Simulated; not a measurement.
Runs of the program on TiSi. Symmetry: Amm2, No. 38, orthorhombic system. The conventional cell has a = 3.799 Å, b = 3.613 Å, c = 4.279 Å, α = 90.00°, β = 90.00°, γ = 90.00°. Around Ti (site symmetry mm2) lie 8 Si at 2.62 to 2.90 Å and 4 Ti at 2.80 Å. Si (site symmetry mm2) is surrounded by 8 Ti at 2.62 to 2.90 Å and 4 Si at 2.80 Å. The cell comes from a database or a generator and needn't be the stable form of this composition.

| level | cutoff (eV) | gap on the mesh (eV) | pressure (GPa) | relaxed volume (Å³/atom) |
| --- | --- | --- | --- | --- |
| PBEsol | 420 | none | 0.0 | 14.13 |
| PBE | 420 | none | 0.0 | (b) |
| LDA | 420 | none | 0.0 | 13.75 |
| RPBE | 420 | none | 0.0 | 14.95 |
| r2SCAN | 500 | none | 0.0 | (a) |

Alike in all rows: task relaxation of cell and atoms; potentials or basis built-in PAW; no spin polarisation; cell relaxed; k mesh 7 × 10 × 10; smearing fermi-dirac 0.05 eV.

Problem. Estimate the missing entries.

Solution. (a) 14.40; (b) 14.62.

Caveats: the plane-wave basis is chosen anew once the cell has moved, so the energies of steps on either side of that aren't comparable; the PAW data sets come from PBE, with cores solved anew for the run's functional, which leaves a small shift of forces and pressure (some runs).

A gap of «none» marks a metal or a gap under the smearing width.

Wall-clock times with 2 atoms in the input: PBEsol cell relaxation, 7.8 s; PBE cell relaxation, 7.8 s; LDA cell relaxation, 9 s; r2SCAN cell relaxation, 16 s. They ran on 2 threads of Intel Xeon 6975P-C (Granite Rapids). This isn't a like-for-like benchmark. The hosts were shared, and the program was a development build.
